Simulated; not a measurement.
## Could TiRu exist in this structure?

Plane-wave DFT with scalar-relativistic PAW potentials. The crystal relaxes under PBE to Pm-3m with a = 3.081 Å, 14.63 Å³/atom. No spin polarisation.

```cif
data_structure
_symmetry_space_group_name_H-M 'Pm-3m'
_symmetry_Int_Tables_number 221
_cell_length_a 3.0813
_cell_length_b 3.0813
_cell_length_c 3.0813
_cell_angle_alpha 90.000
_cell_angle_beta 90.000
_cell_angle_gamma 90.000
_cell_volume 29.26
loop_
_atom_site_label
_atom_site_type_symbol
_atom_site_symmetry_multiplicity
_atom_site_Wyckoff_symbol
_atom_site_fract_x
_atom_site_fract_y
_atom_site_fract_z
_atom_site_occupancy
Ti1 Ti 1 b 0.50000 0.50000 0.50000 1
Ru1 Ru 1 a 0.00000 0.00000 0.00000 1
```

Task: Test it against the elements, against displacements at the zone centre and against strain.

Result:
- Energy over the elements: -0.750 eV/atom (PBE, standard states in the same functional, gases uncorrected)
- Optical modes at Γ: all 3 real, at 215 cm⁻¹ (PBE, no gap at this level, so no LO-TO term)
- Least eigenvalue of the elastic tensor: 86 GPa (PBE, smearing 0.15 eV on a cell relaxed with it; where the run has no gap this value hangs on mesh and smearing)

It passes all three tests. So it is a local minimum against everything tried and bound against the elements. Modes at other wave vectors, other structures and decomposition into other compounds weren't tested here.

Timing: 5 timed runs behind this took 5.1 s to 2.2 min of wall time each (median 22 s), on 1 to 4 threads of Intel Xeon Platinum 8259CL (Skylake/Cascade Lake), where recorded. For example: PBE cell relaxation, 22 s on one thread; PBE elastic-constant run, 2.2 min on one thread. The times give a sense of scale, and aren't a controlled comparison. Some hosts were shared with other jobs. The program was a development build.
